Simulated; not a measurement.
CuNiAu under changes of volume

One of the cells (13.801 Å³/atom); the others are scaled copies at fixed shape and fractional positions:

```
Au Cu Ni
1.0
     2.74582    0.00000    0.00000
    -1.37291    2.37795    0.00000
     0.00000    0.00000    6.34098
Au Cu Ni
1 1 1
Direct
  0.33333 0.66667 0.99786
  0.00000 0.00000 0.35092
  0.66667 0.33333 0.65122
```

The cell comes from a database or a generator and needn't be the stable form of this composition.

* Program: an electronic-structure code
* Functional: LDA
* Potentials or basis: built-in PAW
* Cutoff: 420 eV (not typed: the program's choice for these potentials)
* k mesh: 11 × 11 × 4
* Occupations: fermi-dirac, width 0.05 eV
* Spin: collinear spin, ferromagnetic start
* Starting moments: [0.0, 0.6, 1.0] μB

```tsv
volume (Å³/atom)	energy over the lowest point (meV/atom)	pressure (GPa)	largest force (eV/Å)
12.973	0.00	-2.6	0.016
13.249	7.91	-6.4	0.018
13.525	21.92	-9.7	0.034
13.801	41.26	-12.6	0.051
14.077	?	?	?
14.353	93.27	-17.3	0.082
14.629	124.81	-19.2	0.096
```

**Question.** What does the run at 14.077 Å³/atom give?

**Answer.** Energy over the lowest point 65.24 meV/atom; pressure -15.1 GPa; largest force 0.066 eV/Å.

Worked out: A Birch-Murnaghan fit of order 3 (a polynomial in V^(-2/3)) to the other rows has its minimum at 12.80 Å³/atom, just outside them, with B0 = V·E''(V) = 204 GPa and B' = 5.3 at fixed shape and positions, which overstates the stiffness. It gives 65.24 meV/atom at 14.077 Å³/atom, against the run's 65.24, and -dE/dV = -15.2 GPa, against -15.1.

Energies are extrapolated to zero smearing.

Caveats: the PAW data sets come from PBE, with cores solved anew for the run's functional, which leaves a small shift of forces and pressure; the starting moments weren't kept.

Cost: 7 timed runs behind this (LDA single point; inputs of 3 atoms) needed 10 to 15 s of wall time each (median 13 s), on 2 threads of AMD EPYC 7R13 (Zen 3). Launch command: `dft run input.yaml --threads 2 --pin off --max-ram 5632MiB --backend cpu --events-out ev --progress --plain --runs-dir out`. The hosts were shared, and the program was a development build.
